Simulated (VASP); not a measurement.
# Si11C12 (a cell with a defect) in VASP: further runs

One crystal, Si11C12 (a cell with a defect), is run at these levels: PBEsol; tasks: single point.

Program: VASP 6.6.1. These are calculated values, not measurements. Logs are shortened: lines on timing, memory, paths and dates and some standing lists are left out, and cuts for length are marked.

## (1) Starting point

The cell holds a defect, 23 atoms: a = 9.245 Å, b = 6.163 Å, c = 6.163 Å, α = 60.00°, β = 60.00°, γ = 60.00°.

## (2) Single point, PBEsol, collinear spin, ferromagnetic start

File INCAR:

```
SYSTEM = Si11C12
  PREC = Accurate
  ENCUT = 450
  EDIFF = 1E-5
  ISMEAR = 0
  SIGMA = 0.03
  LREAL = Auto
  LASPH = .True.
  NELM = 120
  ALGO = Normal
  ISIF = 2
  LWAVE = .False.
  LCHARG = .False.
  ISPIN = 2
  MAGMOM = 0 0 0 0 0 0 0 0 0 0 0 0.5 0.5 0.5 0 0 0 0 0 0.5 0 0 0
  LORBIT = 11
  GGA = PS
  NBANDS = 67
  KPAR = 4
```

File KPOINTS:

```
Automatic mesh
0
Gamma
  2 3 3
  0 0 0
```

File POSCAR:

```
Si11C12
1.0
    0.0000000000      6.5370000000      6.5370000000
    4.3580000000      0.0000000000      4.3580000000
    4.3580000000      4.3580000000      0.0000000000
Si C
11 12
Direct
    0.0000000000      0.0000000000      0.5000000000
    0.0000000000      0.5000000000      0.0000000000
    0.0000000000      0.5000000000      0.5000000000
    0.3333330000      0.0000000000      0.0000000000
    0.3333330000      0.0000000000      0.5000000000
    0.3333330000      0.5000000000      0.0000000000
    0.3333330000      0.5000000000      0.5000000000
    0.6666670000      0.0000000000      0.0000000000
    0.6666670000      0.0000000000      0.5000000000
    0.6666670000      0.5000000000      0.0000000000
    0.6666670000      0.5000000000      0.5000000000
    0.0833333333      0.1250000000      0.1250000000
    0.0833333333      0.1250000000      0.6250000000
    0.0833333333      0.6250000000      0.1250000000
    0.0833333333      0.6250000000      0.6250000000
    0.4166663333      0.1250000000      0.1250000000
    0.4166663333      0.1250000000      0.6250000000
    0.4166663333      0.6250000000      0.1250000000
    0.4166663333      0.6250000000      0.6250000000
    0.7500003333      0.1250000000      0.1250000000
    0.7500003333      0.1250000000      0.6250000000
    0.7500003333      0.6250000000      0.1250000000
    0.7500003333      0.6250000000      0.6250000000
```

Potentials or basis: VASP PAW PBE potentials, release 64 (Si, C).

Command:

```sh
$ cat potpaw_PBE.64/Si/POTCAR potpaw_PBE.64/C/POTCAR > POTCAR
$ mpirun -np 4 vasp_std > vasp.out
```

OUTCAR:

```text
SYSTEM = Si11C12
   PREC = Accurate
   ENCUT = 450
   EDIFF = 1E-5
   ISMEAR = 0
   LREAL = Auto
   LASPH = .True.
   NELM = 120
   ISIF = 2
   ISPIN = 2
   LORBIT = 11
   GGA = PS

 ion  position               nearest neighbor table
   1  0.000  0.000  0.500-  21 1.89  13 1.89  15 1.89  12 1.89   5 3.08   9 3.08   8 3.08  11 3.08
                             4 3.08   7 3.08   3 3.08   2 3.08   3 3.08   2 3.08
   2  0.000  0.500  0.000-  22 1.89  14 1.89  15 1.89  12 1.89   6 3.08  10 3.08   8 3.08  11 3.08
                             7 3.08   4 3.08   3 3.08   3 3.08   1 3.08   1 3.08
   3  0.000  0.500  0.500-  23 1.89  15 1.89  13 1.89  14 1.89   7 3.08  11 3.08  10 3.08   9 3.08
                             6 3.08   5 3.08   2 3.08   1 3.08   1 3.08   2 3.08
   4  0.333  0.000  0.000-  12 1.89  16 1.89  17 1.89  18 1.89   1 3.08   2 3.08   5 3.08   6 3.08
                             5 3.08   7 3.08   6 3.08   7 3.08   9 3.08  10 3.08   8 3.08
   5  0.333  0.000  0.500-  13 1.89  17 1.89  16 1.89  19 1.89   1 3.08   3 3.08   4 3.08   7 3.08
                             4 3.08   6 3.08   6 3.08   7 3.08   8 3.08  11 3.08   9 3.08
   6  0.333  0.500  0.000-  14 1.89  18 1.89  16 1.89  19 1.89   2 3.08   3 3.08   4 3.08   7 3.08
                             5 3.08   7 3.08   4 3.08   5 3.08  11 3.08   8 3.08  10 3.08
   7  0.333  0.500  0.500-  15 1.89  19 1.89  18 1.89  17 1.89   3 3.08   2 3.08   1 3.08   5 3.08
                             6 3.08   4 3.08   6 3.08   4 3.08   5 3.08  10 3.08   9 3.08  11 3.08
   8  0.667  0.000  0.000-  20 1.89  21 1.89  22 1.89  16 1.89   1 3.08   2 3.08   9 3.08   9 3.08
                            11 3.08  10 3.08  10 3.08  11 3.08   5 3.08   6 3.08   4 3.08
   9  0.667  0.000  0.500-  21 1.89  20 1.89  23 1.89  17 1.89   1 3.08   3 3.08  11 3.08   8 3.08
                            10 3.08   8 3.08  10 3.08  11 3.08   7 3.08   4 3.08   5 3.08
  10  0.667  0.500  0.000-  22 1.89  20 1.89  23 1.89  18 1.89   2 3.08   3 3.08  11 3.08   8 3.08
                             9 3.08  11 3.08   8 3.08   9 3.08   7 3.08   4 3.08   6 3.08
  11  0.667  0.500  0.500-  23 1.89  22 1.89  21 1.89  19 1.89   3 3.08   2 3.08   1 3.08   9 3.08
                             8 3.08  10 3.08  10 3.08   8 3.08   9 3.08   5 3.08   6 3.08   7 3.08
  12  0.083  0.125  0.125-   4 1.89   2 1.89   1 1.89
  13  0.083  0.125  0.625-   5 1.89   1 1.89   3 1.89
  14  0.083  0.625  0.125-   6 1.89   2 1.89   3 1.89
  15  0.083  0.625  0.625-   7 1.89   3 1.89   1 1.89   2 1.89
  16  0.417  0.125  0.125-   4 1.89   5 1.89   6 1.89   8 1.89
  17  0.417  0.125  0.625-   5 1.89   4 1.89   7 1.89   9 1.89
  18  0.417  0.625  0.125-   6 1.89   4 1.89   7 1.89  10 1.89
  19  0.417  0.625  0.625-   7 1.89   6 1.89   5 1.89  11 1.89
  20  0.750  0.125  0.125-   8 1.89   9 1.89  10 1.89
  21  0.750  0.125  0.625-   1 1.89   9 1.89   8 1.89  11 1.89
  22  0.750  0.625  0.125-   2 1.89  10 1.89   8 1.89  11 1.89
  23  0.750  0.625  0.625-   3 1.89  11 1.89  10 1.89   9 1.89

  LATTYP: Found a face centered orthorhombic cell.
 ALAT       =     6.1631427048
 B/A-ratio  =     1.7320508076
 C/A-ratio  =     2.4494897428

  Lattice vectors:

 A1 = (   0.0000000000,   6.5370000000,   6.5370000000)
 A2 = (  -4.3580000000,   2.1790000000,   6.5370000000)
 A3 = (   4.3580000000,   0.0000000000,   4.3580000000)

Analysis of symmetry for initial positions (statically):
=====================================================================
 Subroutine PRICEL returns:
 Original cell was already a primitive cell.

 Routine SETGRP: Setting up the symmetry group for a
 face centered orthorhombic supercell.

 Subroutine GETGRP returns: Found  2 space group operations
 (whereof  2 operations were pure point group operations)
 out of a pool of  8 trial point group operations.

The static configuration has the point symmetry C_1h.

Analysis of symmetry for dynamics (positions and initial velocities):
=====================================================================
 Subroutine PRICEL returns:
 Original cell was already a primitive cell.

 Routine SETGRP: Setting up the symmetry group for a
 face centered orthorhombic supercell.

 Subroutine GETGRP returns: Found  2 space group operations
 (whereof  2 operations were pure point group operations)
 out of a pool of  8 trial point group operations.

The dynamic configuration has the point symmetry C_1h.

Analysis of structural, dynamic, and magnetic symmetry:
=====================================================================
 Subroutine PRICEL returns:
 Original cell was already a primitive cell.

 Routine SETGRP: Setting up the symmetry group for a
 face centered orthorhombic supercell.

[... 127 lines left out ...]
   LNONCOLLINEAR =      F non collinear calculations
   LSORBIT =      F    spin-orbit coupling
   LASPH  =      T    aspherical Exc in radial PAW
   ENCUT  =  450.0 eV  33.07 Ry    5.75 a.u.  15.99 10.66 10.66*2*pi/ulx,y,z
   NELM   =    120;   NELMIN=  2; NELMDL= -5     # of ELM steps
   EDIFF  = 0.1E-04   stopping-criterion for ELM
   LREAL  =      T    real-space projection
   EDIFFG = 0.1E-03   stopping-criterion for IOM
   NSW    =      0    number of steps for IOM
   IBRION =     -1    ionic relax: 0-MD 1-quasi-New 2-CG
   NFREE  =      0    steps in history (QN), initial steepest desc. (CG)
   ISIF   =      2    stress and relaxation
   ISYM   =      2    0-nonsym 1-usesym 2-fastsym
   POTIM  = 0.5000    time-step for ionic-motion
   TEBEG  =    0.0;   TEEND  =   0.0 temperature during run
   PSTRESS=    0.0 pullay stress
   NELECT =      92.0000    total number of electrons
   NUPDOWN=      -1.0000    fix difference up-down
   EMIN   =  10.00;   EMAX   =-10.00  energy-range for DOS
   EFERMI =   0.00;   METHOD = LEGACY
   ISMEAR =     0;   SIGMA  =   0.03  broadening in eV -4-tet -1-fermi 0-gaus
   EFERMI_NEDOS =   21; number of points for ismear=-14 and -15
   IALGO  =     38    algorithm
   IMIX   =      4    mixing-type and parameters
     AMIX     =   0.40;   BMIX     =  1.00
     AMIX_MAG =   1.60;   BMIX_MAG =  1.00
  volume/ion in A,a.u.               =      10.80        72.85
  Fermi-wavevector in a.u.,A,eV,Ry     =   1.175826  2.221989 18.810969  1.382567
  Thomas-Fermi vector in A             =   2.312200
   LORBIT       =     11    0 simple, 1 ext, 2 COOP (PROOUT), +10 PAW based schemes
   GGA     = PS    functional components
   LHFCALC =     F    Hartree Fock is set to
   AEXX    =    0.0000 exact exchange contribution
   IVDW    =     0    specifies the selected vdW correction
   LEPSILON=     F    determine dielectric tensor
   LRPA    =     F    only Hartree local field effects (RPA)
 spin polarized calculation
 Gauss-broadening in eV      SIGMA  =   0.03
  energy-cutoff  :      450.00
  volume of cell :      248.30
 maximum number of plane-waves:      5443
 NGX is ok and might be reduce to    64
   NGX = 31   NGY = 21   NGZ = 21

 number of electron      92.0000005 magnetization       0.1117036

 Free energy of the ion-electron system (eV)
  ---------------------------------------------------
  ext. energy  EPLUGINS =         0.00000000
  ---------------------------------------------------
  free energy    TOTEN  =      -177.16004745 eV

  energy without entropy =     -177.15786891  energy(sigma->0) =     -177.15895818

 E-fermi :   7.5783     XC(G=0): -11.2595

 val. band max:        7.3282298255   @ k =   0.5000   0.0000   0.0000
 cond. band min:       7.5798599686   @ k =   0.5000   0.3333   0.0000
 fundamental gap:      0.2516301431
 Fermi energy:         7.5782917982

 spin component 1

 k-point     1 :       0.0000    0.0000    0.0000
  band No.  band energies     occupation
      1      -8.0181      1.00000
      2      -5.9949      1.00000
      3      -5.8063      1.00000
      4      -4.6216      1.00000
      5      -4.5342      1.00000
      6      -4.3862      1.00000
[... 477 lines left out ...]
     57      12.9754      0.00000
     58      13.1983      0.00000
 Fermi energy:         7.5782917982

 spin component 2

 k-point     1 :       0.0000    0.0000    0.0000
  band No.  band energies     occupation
      1      -8.0137      1.00000
      2      -5.9899      1.00000
      3      -5.8011      1.00000
      4      -4.6190      1.00000
      5      -4.5300      1.00000
      6      -4.3827      1.00000
[... 477 lines left out ...]
     57      12.9800      0.00000
     58      13.2039      0.00000
 [bands above 58 left out]

------------------------ aborting loop because EDIFF is reached ----------------------------------------

  FORCE on cell =-STRESS in cart. coord.  units (eV):
  Direction    XX          YY          ZZ          XY          YZ          ZX
  --------------------------------------------------------------------------------------
  -------------------------------------------------------------------------------------
  Total       -3.4375522     -3.0262185     -3.0262185     -0.3005181      0.4692383     -0.3005177
  in kB      -22.1807867    -19.5266586    -19.5266586     -1.9390913      3.0277578     -1.9390888
  external PRESSURE =     -20.4113680 kB  Pullay stress =       0.0000000 kB

 VOLUME and BASIS-vectors are now :
 -----------------------------------------------------------------------------
  energy-cutoff  :      450.00
  volume of cell :      248.30
      direct lattice vectors                 reciprocal lattice vectors
     0.000000000  6.537000000  6.537000000    -0.076487685  0.076487685  0.076487685
     4.358000000  0.000000000  4.358000000     0.114731528 -0.114731528  0.114731528
     4.358000000  4.358000000  0.000000000     0.114731528  0.114731528 -0.114731528

 POSITION                                       TOTAL-FORCE (eV/Angst)
 -----------------------------------------------------------------------------------
      2.17900      2.17900      0.00000         0.087106      0.020311     -0.775050
      2.17900      0.00000      2.17900         0.087106     -0.775050      0.020311
      4.35800      2.17900      2.17900         0.795802     -0.080762     -0.080762
      0.00000      2.17900      2.17900        -0.348287     -0.415745     -0.415745
      2.17900      4.35800      2.17900         0.426033      0.418911     -0.518379
      2.17900      2.17900      4.35800         0.426033     -0.518379      0.418911
[... 15 lines left out ...]
      3.26850      5.44750      7.62650         0.108340     -0.163937     -0.162101
      5.44750      7.62650      7.62650         0.165783     -0.117074     -0.117074
 -----------------------------------------------------------------------------------
    total drift:                               -0.004803     -0.000403     -0.000403

  FREE ENERGIE OF THE ION-ELECTRON SYSTEM (eV)
  ---------------------------------------------------
  free  energy   TOTEN  =      -177.1600474503 eV

  energy  without entropy=     -177.1578689117  energy(sigma->0) =     -177.15895818

 total charge

# of ion       s       p       d       tot
------------------------------------------
    1        0.709   0.970   0.000   1.679
    2        0.709   0.970   0.000   1.679
    3        0.709   0.971   0.000   1.680
    4        0.712   0.971   0.000   1.683
    5        0.709   0.974   0.000   1.683
    6        0.709   0.974   0.000   1.683
[... 15 lines left out ...]
   22        0.836   1.697   0.000   2.533
   23        0.835   1.698   0.000   2.534
--------------------------------------------------
tot         18.030  30.234   0.000  48.264

 magnetization (x)

# of ion       s       p       d       tot
------------------------------------------
    1       -0.000   0.000   0.000   0.000
    2       -0.000   0.000   0.000   0.000
    3       -0.000  -0.000   0.000  -0.000
    4        0.000   0.001   0.000   0.001
    5        0.000   0.000   0.000   0.000
    6        0.000   0.000   0.000   0.000
[... 15 lines left out ...]
   22        0.000   0.000   0.000   0.000
   23       -0.000  -0.000   0.000  -0.000
--------------------------------------------------
tot          0.007   0.049   0.000   0.056
```

It took 2.2 min on 4 MPI ranks of Intel Xeon 6975P-C (Granite Rapids), shared host; peak memory 0.56 GiB.

What came out:

```yaml
Free_energy: -177.1600 eV
Largest_force: 1.671 eV/Å
Band_gap_on_the_k_mesh: none (metal or under the smearing width)
Net_moment: 0.11 μB per cell
Site_moments: Si +0.00, -0.00; C -0.01, +0.01, -0.00, +0.00, +0.04 μB
Valence_electrons_inside_the_program's_atomic_spheres: Si 1.68, 1.69; C 2.38, 2.53, 2.52
```

Forces on the atoms (eV/Å):
```
Si   0.087  0.020 -0.775
Si   0.087 -0.775  0.020
Si   0.796 -0.081 -0.081
Si  -0.348 -0.416 -0.416
Si   0.426  0.419 -0.518
Si   0.426 -0.518  0.419
Si   0.192 -0.082 -0.082
Si  -0.705  0.872  0.872
Si  -0.633  0.591  0.607
Si  -0.633  0.607  0.591
Si  -0.104  0.122  0.122
C    0.966  0.869  0.869
C   -0.877 -1.128  0.866
C   -0.877  0.866 -1.128
C   -0.080  0.059  0.059
C    0.251  0.035  0.035
C   -0.030 -0.197  0.083
C   -0.030  0.083 -0.197
C   -0.083  0.027  0.027
C    0.787 -0.932 -0.932
C    0.108 -0.162 -0.164
C    0.108 -0.164 -0.162
C    0.166 -0.117 -0.117
```

Caveat: the k mesh is coarse (spacing up to 0.42 Å⁻¹), so the values aren't converged; the cutoff is under 1.25 times the usual one of these potentials, so pressure, stress and relaxed cells hold a basis-set (Pulay) error; the PAW data sets were made with another functional, which shifts forces and pressure a little.

## (3) Single point, PBEsol, collinear spin, ferromagnetic start

Changes to INCAR since step 2:

```diff
@@ -14,3 +14,3 @@
   ISPIN = 2
-  MAGMOM = 0 0 0 0 0 0 0 0 0 0 0 0.5 0.5 0.5 0 0 0 0 0 0.5 0 0 0
+  MAGMOM = 0 0 0 0 0 0 0 0 0 0 0 0.1 0.1 0.1 0 0 0 0 0 0.1 0 0 0
   LORBIT = 11
```

KPOINTS is that of step 2.

POSCAR is that of step 2.

Potentials or basis: VASP PAW PBE potentials, release 64 (Si, C).

Command:

```sh
$ cat potpaw_PBE.64/Si/POTCAR potpaw_PBE.64/C/POTCAR > POTCAR
$ mpirun -np 4 vasp_std > vasp.out
```

Run time: 2 min. Hardware: 4 MPI ranks of Intel Xeon 6975P-C (Granite Rapids), shared host; peak memory 0.56 GiB.

It converged, with:

```yaml
Free_energy: -177.1600 eV
Largest_force: 1.670 eV/Å
Band_gap_on_the_k_mesh: none (metal or under the smearing width)
Net_moment: 0.11 μB per cell
Site_moments: Si +0.00, -0.00; C -0.01, +0.01, -0.00, +0.00, +0.04 μB
Valence_electrons_inside_the_program's_atomic_spheres: Si 1.68, 1.69; C 2.38, 2.53, 2.52
```

Forces in eV/Å, atoms in the order of the input:
```
Si   0.088  0.021 -0.776
Si   0.088 -0.776  0.021
Si   0.796 -0.081 -0.081
Si  -0.349 -0.415 -0.415
Si   0.426  0.419 -0.518
Si   0.426 -0.518  0.419
Si   0.192 -0.082 -0.082
Si  -0.704  0.872  0.872
Si  -0.634  0.590  0.608
Si  -0.634  0.608  0.590
Si  -0.104  0.122  0.122
C    0.966  0.869  0.869
C   -0.877 -1.128  0.866
C   -0.877  0.866 -1.128
C   -0.081  0.059  0.059
C    0.251  0.035  0.035
C   -0.030 -0.197  0.083
C   -0.030  0.083 -0.197
C   -0.083  0.027  0.027
C    0.787 -0.932 -0.932
C    0.109 -0.162 -0.164
C    0.109 -0.164 -0.162
C    0.166 -0.117 -0.117
```

Levels at points of the mesh, in eV from the Fermi level:
Spin up:
| k point | band 44 | band 45 | band 46 | band 47 | band 48 | band 49 |
| --- | --- | --- | --- | --- | --- | --- |
| (0.00, 0.00, 0.00) | -0.51 | -0.51 | 0.26 | 0.77 | 0.83 | 1.30 |
| (0.50, 0.00, 0.00) | -0.60 | -0.60 | -0.37 | 0.77 | 0.79 | 1.30 |
Spin down:
| k point | band 44 | band 45 | band 46 | band 47 | band 48 | band 49 |
| --- | --- | --- | --- | --- | --- | --- |
| (0.00, 0.00, 0.00) | -0.50 | -0.50 | 0.35 | 0.81 | 0.82 | 1.30 |
| (0.50, 0.00, 0.00) | -0.59 | -0.58 | -0.25 | 0.78 | 0.83 | 1.30 |

Caveat: the k mesh is coarse (spacing up to 0.42 Å⁻¹), so the values aren't converged; the cutoff is under 1.25 times the usual one of these potentials, so pressure, stress and relaxed cells hold a basis-set (Pulay) error; the PAW data sets were made with another functional, which shifts forces and pressure a little.

(Part 1 of 2 ends here.)
